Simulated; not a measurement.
Crystal: BaHg.

```
Hg Ba
1.0
     4.17876    0.00000    0.00000
     0.00000    4.17876    0.00000
     0.00000    0.00000    4.17876
Hg Ba
1 1
Direct
  0.50000 0.50000 0.50000
  0.00000 0.00000 0.00000
```

The cell comes from a database or a generator and needn't be the stable form of this composition.

Base run:

```yaml
Program: an electronic-structure code
Functional: RPBE
Potentials_or_basis: built-in PAW
Cutoff: "420 eV (not typed: the program's choice for these potentials)"
k_mesh: 7 × 7 × 7
Occupations: fermi-dirac, width 0.05 eV
Spin: no spin polarisation
```

Its results: band gap on the k mesh none (metal or under the smearing width); pressure 1.9 GPa.

Q: The run is repeated on the same cell with these changes: functional from RPBE to PBEsol. What comes out?

A: Band gap on the k mesh none (metal or under the smearing width); pressure -1.5 GPa.

PBEsol binds more tightly than RPBE, so the same cell stands under less pressure.

Caveats: spin-orbit coupling is left out, which moves the levels of the heavy elements; the PAW data sets come from PBE, with cores solved anew for the run's functional, which leaves a small shift of forces and pressure.

Wall-clock times with 2 atoms in the input: RPBE band structure, 2.8 s; PBEsol band structure, 2.9 s. They ran on 2 threads of Arm Neoverse V1. Each time covers all that its run computed. The hosts were shared, so the times are rough. The program was a development build.
